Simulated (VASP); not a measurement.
# BP (P6_3mc) in VASP: further runs

Runs on BP. Level: PBE. Tasks: single point.

Everything below comes from runs of VASP 6.6.1. Logs are shortened: lines on timing, memory, paths and dates and some standing lists are left out, and cuts for length are marked.

## Step 1: Starting point

It takes space group P6_3mc (No. 186, hexagonal). The conventional cell has a = 3.188 Å, b = 3.188 Å, c = 5.290 Å, α = 90.00°, β = 90.00°, γ = 120.00°. P (site symmetry 3m) is surrounded by 4 B at 1.96 to 1.98 Å. B (site symmetry 3m) is surrounded by 4 P at 1.96 to 1.98 Å.

Measurements of this composition are mostly on another form, of space group No. 216.

## Step 2: Single point, PBE

Contents of INCAR:

```
SYSTEM = BP
  PREC = Accurate
  ENCUT = 800
  EDIFF = 1E-6
  ISMEAR = 0
  SIGMA = 0.05
  LREAL = .False.
  LASPH = .True.
  NELM = 100
  ALGO = Normal
  ISIF = 2
  LWAVE = .False.
  LCHARG = .False.
  GGA = PE
  NBANDS = 16
  ADDGRID = .False.
```

Contents of KPOINTS:

```
Automatic mesh
0
Gamma
  7 7 4
  0 0 0
```

Contents of POSCAR:

```
BP
1.0
    3.1883156361      0.0000000000      0.0000000000
   -1.5941578181      2.7611623362      0.0000000000
    0.0000000000      0.0000000000      5.2900735300
P B
2 2
Direct
    0.3333333333      0.6666666667      0.3745926600
    0.6666666667      0.3333333333      0.8745926600
    0.3333333333      0.6666666667      0.0004073400
    0.6666666667      0.3333333333      0.5004073400
```

Potentials or basis: VASP PAW PBE potentials, release 64 (P_h, B_h).

Started as:

```bash
cat potpaw_PBE.64/P_h/POTCAR potpaw_PBE.64/B_h/POTCAR > POTCAR
mpirun -np 1 vasp_std > vasp.out
```

OUTCAR:

```text
SYSTEM = BP
   PREC = Accurate
   ENCUT = 800
   EDIFF = 1E-6
   ISMEAR = 0
   LREAL = .False.
   LASPH = .True.
   NELM = 100
   ISIF = 2
   GGA = PE

 Found     24 irreducible k-points:

 Following reciprocal coordinates:
            Coordinates               Weight
  0.000000  0.000000  0.000000      1.000000
  0.142857  0.000000  0.000000      6.000000
  0.285714  0.000000  0.000000      6.000000
  0.428571  0.000000  0.000000      6.000000
  0.142857  0.142857  0.000000      6.000000
  0.285714  0.142857  0.000000     12.000000
   k-points           NKPTS =     24   k-points in BZ     NKDIM =     24   number of bands    NBANDS=     16
   number of dos      NEDOS =    301   number of ions     NIONS =      4
   total plane-waves  NPLWV =  45000
   dimension x,y,z NGX =    30 NGY =   30 NGZ =   50
   dimension x,y,z NGXF=    60 NGYF=   60 NGZF=  100
   ions per type =               2   2
   NGX,Y,Z   is equivalent  to a cutoff of  15.64, 15.64, 15.71 a.u.
   NGXF,Y,Z  is equivalent  to a cutoff of  31.29, 31.29, 31.43 a.u.
 SYSTEM =  BP
   PREC   = accura    normal or accurate (medium, high low for compatibility)
   ISTART =      0    job   : 0-new  1-cont  2-samecut
   ICHARG =      2    charge: 1-file 2-atom 10-const
   ISPIN  =      1    spin polarized calculation?
   LNONCOLLINEAR =      F non collinear calculations
   LSORBIT =      F    spin-orbit coupling
   LASPH  =      T    aspherical Exc in radial PAW
   ENCUT  =  800.0 eV  58.80 Ry    7.67 a.u.   7.35  7.35 12.20*2*pi/ulx,y,z
   NELM   =    100;   NELMIN=  2; NELMDL= -5     # of ELM steps
   EDIFF  = 0.1E-05   stopping-criterion for ELM
   LREAL  =      F    real-space projection
   EDIFFG = 0.1E-04   stopping-criterion for IOM
   NSW    =      0    number of steps for IOM
   IBRION =     -1    ionic relax: 0-MD 1-quasi-New 2-CG
   NFREE  =      0    steps in history (QN), initial steepest desc. (CG)
   ISIF   =      2    stress and relaxation
   ISYM   =      2    0-nonsym 1-usesym 2-fastsym
   POTIM  = 0.5000    time-step for ionic-motion
   TEBEG  =    0.0;   TEEND  =   0.0 temperature during run
   PSTRESS=    0.0 pullay stress
   NELECT =      16.0000    total number of electrons
   NUPDOWN=      -1.0000    fix difference up-down
   EMIN   =  10.00;   EMAX   =-10.00  energy-range for DOS
   EFERMI =   0.00;   METHOD = LEGACY
   ISMEAR =     0;   SIGMA  =   0.05  broadening in eV -4-tet -1-fermi 0-gaus
   EFERMI_NEDOS =   21; number of points for ismear=-14 and -15
   IALGO  =     38    algorithm
   IMIX   =      4    mixing-type and parameters
     AMIX     =   0.40;   BMIX     =  1.00
     AMIX_MAG =   1.60;   BMIX_MAG =  1.00
  volume/ion in A,a.u.               =      11.64        78.57
  Fermi-wavevector in a.u.,A,eV,Ry     =   1.146594  2.166749 17.887292  1.314679
  Thomas-Fermi vector in A             =   2.283278
   LORBIT       =      0    0 simple, 1 ext, 2 COOP (PROOUT), +10 PAW based schemes
   GGA     = PE    functional components
   LHFCALC =     F    Hartree Fock is set to
   AEXX    =    0.0000 exact exchange contribution
   IVDW    =     0    specifies the selected vdW correction
   LEPSILON=     F    determine dielectric tensor
   LRPA    =     F    only Hartree local field effects (RPA)
 non-spin polarized calculation
 Gauss-broadening in eV      SIGMA  =   0.05
  energy-cutoff  :      800.00
  volume of cell :       46.57
 maximum number of plane-waves:      2419
 NGX is ok and might be reduce to    30
   NGX = 15   NGY = 15   NGZ = 25

 number of electron      16.0000000 magnetization

 Free energy of the ion-electron system (eV)
  ---------------------------------------------------
  ext. energy  EPLUGINS =         0.00000000
  ---------------------------------------------------
  free energy    TOTEN  =       -25.80950083 eV

  energy without entropy =      -25.80950083  energy(sigma->0) =      -25.80950083

 E-fermi :   9.0520     XC(G=0): -11.0435

 val. band max:        8.7946549895   @ k =   0.0000   0.0000   0.0000
 cond. band min:      10.0571431325   @ k =   0.4286   0.0000   0.0000
 fundamental gap:      1.2624881429
 Fermi energy:         9.0520092941

 k-point     1 :       0.0000    0.0000    0.0000
  band No.  band energies     occupation
      1      -7.0142      2.00000
      2      -3.7757      2.00000
      3      -0.5810      2.00000
      4       6.6755      2.00000
      5       6.6755      2.00000
      6       8.3549      2.00000
      7       8.7947      2.00000
      8       8.7947      2.00000
      9      11.5449      0.00000
     10      11.5449      0.00000
     11      11.9986      0.00000
     12      12.0127      0.00000
     13      14.5650      0.00000
     14      14.5650      0.00000
     15      16.5837      0.00000
     16      18.0647      0.00000

 k-point     2 :       0.1429    0.0000    0.0000
  band No.  band energies     occupation
      1      -6.6843      2.00000
      2      -3.4706      2.00000
      3      -0.3022      2.00000
      4       4.8678      2.00000
      5       6.0468      2.00000
      6       7.2590      2.00000
      7       7.8614      2.00000
      8       8.2359      2.00000
      9      11.2046      0.00000
     10      12.4000      0.00000
     11      12.4012      0.00000
     12      13.6058      0.00000
     13      14.4567      0.00000
     14      15.6973      0.00000
     15      16.3597      0.00000
     16      17.6958      0.00000

 k-point     3 :       0.2857    0.0000    0.0000
  band No.  band energies     occupation
      1      -5.7199      2.00000
      2      -2.6322      2.00000
      3       0.3472      2.00000
      4       2.2161      2.00000
      5       4.5504      2.00000
      6       5.0829      2.00000
      7       6.5218      2.00000
      8       7.3359      2.00000
      9      10.5688      0.00000
     10      12.8619      0.00000
     11      13.2923      0.00000
     12      14.0183      0.00000
     13      14.0799      0.00000
     14      17.3152      0.00000
     15      18.0243      0.00000
     16      18.4590      0.00000

 k-point     4 :       0.4286    0.0000    0.0000
  band No.  band energies     occupation
      1      -4.2973      2.00000
      2      -2.1223      2.00000
      3      -0.0048      2.00000
      4       2.0056      2.00000
      5       2.2029      2.00000
      6       4.5136      2.00000
      7       4.9243      2.00000
      8       6.7926      2.00000
      9      10.0571      0.00000
     10      12.6109      0.00000
     11      13.2976      0.00000
     12      13.5764      0.00000
     13      14.8972      0.00000
     14      17.4942      0.00000
     15      18.2262      0.00000
     16      19.9914      0.00000

 k-point     5 :       0.1429    0.1429    0.0000
  band No.  band energies     occupation
      1      -6.0355      2.00000
      2      -2.8914      2.00000
      3       0.1910      2.00000
      4       3.1632      2.00000
      5       4.5802      2.00000
      6       5.5870      2.00000
      7       7.0337      2.00000
      8       7.0899      2.00000
      9      12.0262      0.00000
     10      12.2662      0.00000
     11      13.0466      0.00000
     12      14.2017      0.00000
     13      15.2025      0.00000
     14      15.6929      0.00000
     15      16.1953      0.00000
     16      17.8727      0.00000

 k-point     6 :       0.2857    0.1429    0.0000
  band No.  band energies     occupation
      1      -4.8056      2.00000
      2      -2.0285      2.00000
      3       0.3450      2.00000
      4       1.9652      2.00000
      5       3.1784      2.00000
      6       3.5436      2.00000
      7       5.6607      2.00000
      8       5.9279      2.00000
      9      11.3900      0.00000
     10      12.2706      0.00000
     11      14.0204      0.00000
     12      14.8610      0.00000
     13      15.2358      0.00000
     14      16.8003      0.00000
     15      18.1139      0.00000
     16      18.3261      0.00000

 [... further k-points ...]

------------------------ aborting loop because EDIFF is reached ----------------------------------------

  FORCE on cell =-STRESS in cart. coord.  units (eV):
  Direction    XX          YY          ZZ          XY          YZ          ZX
  --------------------------------------------------------------------------------------
  -------------------------------------------------------------------------------------
  Total        0.4500058      0.4500058      0.3294609     -0.0000000     -0.0000000      0.0000000
  in kB       15.4815233     15.4815233     11.3344247     -0.0000000     -0.0000000      0.0000000
  external PRESSURE =      14.0991571 kB  Pullay stress =       0.0000000 kB

 VOLUME and BASIS-vectors are now :
 -----------------------------------------------------------------------------
  energy-cutoff  :      800.00
  volume of cell :       46.57
      direct lattice vectors                 reciprocal lattice vectors
     3.188315636  0.000000000  0.000000000     0.313645233  0.181083160  0.000000000
    -1.594157818  2.761162336  0.000000000     0.000000000  0.362166319  0.000000000
     0.000000000  0.000000000  5.290073530     0.000000000  0.000000000  0.189033289

 POSITION                                       TOTAL-FORCE (eV/Angst)
 -----------------------------------------------------------------------------------
     -0.00000      1.84077      1.98162         0.000000     -0.000000      0.002568
      1.59416      0.92039      4.62666         0.000000      0.000000      0.002568
     -0.00000      1.84077      0.00215         0.000000     -0.000000     -0.002568
      1.59416      0.92039      2.64719        -0.000000      0.000000     -0.002568
 -----------------------------------------------------------------------------------
    total drift:                               -0.000000     -0.000000     -0.000390

  FREE ENERGIE OF THE ION-ELECTRON SYSTEM (eV)
  ---------------------------------------------------
  free  energy   TOTEN  =       -25.8095008306 eV

  energy  without entropy=      -25.8095008306  energy(sigma->0) =      -25.80950083
```

Wall time 30 s (1 thread of Intel Xeon Platinum 8375C at 2.90GHz (Ice Lake), shared host); peak memory 0.2 GiB.

These settings aren't checked as converged: the numbers below hold their error.

Results:

```
Free energy            : -25.8095 eV
Band gap on the k mesh : 1.26 eV, indirect (least direct gap 2.75 eV)
```

Caveat: the cutoff is under 1.25 times the usual one of these potentials, so pressure, stress and relaxed cells hold a basis-set (Pulay) error; an odd mesh through Γ misses points on the zone boundary, where band edges often lie.

## Step 3: Single point, PBE

Changes to INCAR since step 2:

```diff
@@ -4,3 +4,3 @@
   EDIFF = 1E-6
-  ISMEAR = 0
+  ISMEAR = -5
   SIGMA = 0.05
```

KPOINTS is that of step 2.

POSCAR is that of step 2.

Potentials or basis: VASP PAW PBE potentials, release 64 (P_h, B_h).

Started as:

```bash
cat potpaw_PBE.64/P_h/POTCAR potpaw_PBE.64/B_h/POTCAR > POTCAR
mpirun -np 1 vasp_std > vasp.out
```

Run time: 27 s. Hardware: 1 thread of Intel Xeon Platinum 8375C at 2.90GHz (Ice Lake), shared host; peak memory 0.2 GiB.

These settings aren't checked as converged: the numbers below hold their error.

What came out:

- Free energy: -25.8095 eV
- Band gap on the k mesh: 1.26 eV, indirect (least direct gap 2.75 eV)

Caveat: the cutoff is under 1.25 times the usual one of these potentials, so pressure, stress and relaxed cells hold a basis-set (Pulay) error; an odd mesh through Γ misses points on the zone boundary, where band edges often lie.

## Step 4: Single point, PBE

Changes to INCAR since step 3:

```diff
@@ -2,5 +2,5 @@
   PREC = Accurate
-  ENCUT = 800
+  ENCUT = 900
   EDIFF = 1E-6
-  ISMEAR = -5
+  ISMEAR = 0
   SIGMA = 0.05
```

KPOINTS is that of step 3.

POSCAR is that of step 3.

Started as:

```bash
cat potpaw_PBE.64/P_h/POTCAR potpaw_PBE.64/B_h/POTCAR > POTCAR
mpirun -np 1 vasp_std > vasp.out
```

Run time: 26 s. Hardware: 1 thread of Intel Xeon Platinum 8375C at 2.90GHz (Ice Lake), shared host; peak memory 0.23 GiB.

The run converged, but some of its settings lie outside the range that counts as converged, so its numbers aren't taken as properties of the crystal.

What came out:

```
Free energy            : -25.8112 eV
Pressure               : 1.5 GPa
Band gap on the k mesh : 1.26 eV, indirect (least direct gap 2.75 eV)
```

Caveat: an odd mesh through Γ misses points on the zone boundary, where band edges often lie.

## Step 5: Single point, PBE

Changes to INCAR since step 4:

```diff
@@ -1,3 +1,3 @@
 SYSTEM = BP
-  PREC = Accurate
+  PREC = Low
   ENCUT = 900
```

KPOINTS is that of step 4.

POSCAR is that of step 4.

Started as:

```bash
cat potpaw_PBE.64/P_h/POTCAR potpaw_PBE.64/B_h/POTCAR > POTCAR
mpirun -np 1 vasp_std > vasp.out
```

Run time: 16 s. Hardware: 1 thread of Intel Xeon Platinum 8375C at 2.90GHz (Ice Lake), shared host; peak memory 0.14 GiB.

These settings aren't checked as converged: the numbers below hold their error.

Results:

```
Free energy            : -25.8139 eV
Pressure               : 1.6 GPa
Band gap on the k mesh : 1.26 eV, indirect (least direct gap 2.75 eV)
```

Caveat: an odd mesh through Γ misses points on the zone boundary, where band edges often lie.

## Step 6: The reference run

An earlier run on the cell as given: functional PBE; potentials or basis VASP PAW PBE potentials, release 64 (P, B); cutoff 520 eV; k mesh 10 × 10 × 5; occupations fermi-dirac, width 0.05 eV; no spin polarisation.

* Pressure: 1.4 GPa
* Largest force: 0.004 eV/Å
* Band gap on the k mesh: 1.16 eV, indirect (least direct gap 2.74 eV)
